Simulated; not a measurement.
Two inputs for SrClF

Cell: a structure deposited in the COD whose atoms were relaxed with PBE, the cell held.

```cif
data_SrClF
_symmetry_space_group_name_H-M 'P4/nmm:1'
_symmetry_Int_Tables_number 129
_cell_length_a 4.1259
_cell_length_b 4.1259
_cell_length_c 6.9579
_cell_angle_alpha 90.000
_cell_angle_beta 90.000
_cell_angle_gamma 90.000
loop_
_atom_site_label
_atom_site_type_symbol
_atom_site_symmetry_multiplicity
_atom_site_Wyckoff_symbol
_atom_site_fract_x
_atom_site_fract_y
_atom_site_fract_z
Sr Sr 2 c 0.5000 0.0000 0.2021
Cl Cl 2 c 0.5000 0.0000 0.6429
F F 2 a 0.0000 0.0000 0.0000
```

One atom of each set is listed.

Reference run. All values are calculated (DFT, PBE, plane waves and PAW (field gradients read without the response of the frozen cores, which leaves them typically 4 to 6 % off), scalar-relativistic, 420 eV cutoff, Γ-centred 5×5×3 k-points, Fermi–Dirac smearing 0.02 eV), not measured.

Problem. The input is changed as follows: `scf.eigensolver.kind`: not typed → davidson; `basis.precision`: not typed → f64; `kpoints.mp_grid.grid`: [5, 5, 3] → [3, 3, 2]. What happens to V_zz (10²¹ V/m²) and η?

Solution. 

```tsv
site	V_zz reference	η reference	V_zz changed	η changed
Sr	0.27	0.00	0.26	0.00
Cl	-1.49	0.00	-1.46	0.00
F	0.44	0.00	0.44	0.00
```

The largest change of V_zz is on Cl, from -1.49 to -1.46. In per cent, |V_zz| changes by -2 on Cl (all sites that start above 0.5). In the changed run the k-mesh is coarser than the standard one, yet the gradients stay close to the reference.

On the reference run: Without spin–orbit coupling (the program notes it for Sr) the gradients can shift by some per cent, and by up to a factor of two, as the program warns.

Run times: of two timed runs behind this (inputs of 6 atoms), the shorter took 5.4 s of wall time and the longer 19 s, on one thread of AMD EPYC (Zen 3). Launch command: `dft run input.yaml --threads 1 --pin off --max-ram 3072MiB --backend cpu --events-out ev --progress --plain --runs-dir out`. The hosts were shared, and the program was a development build.
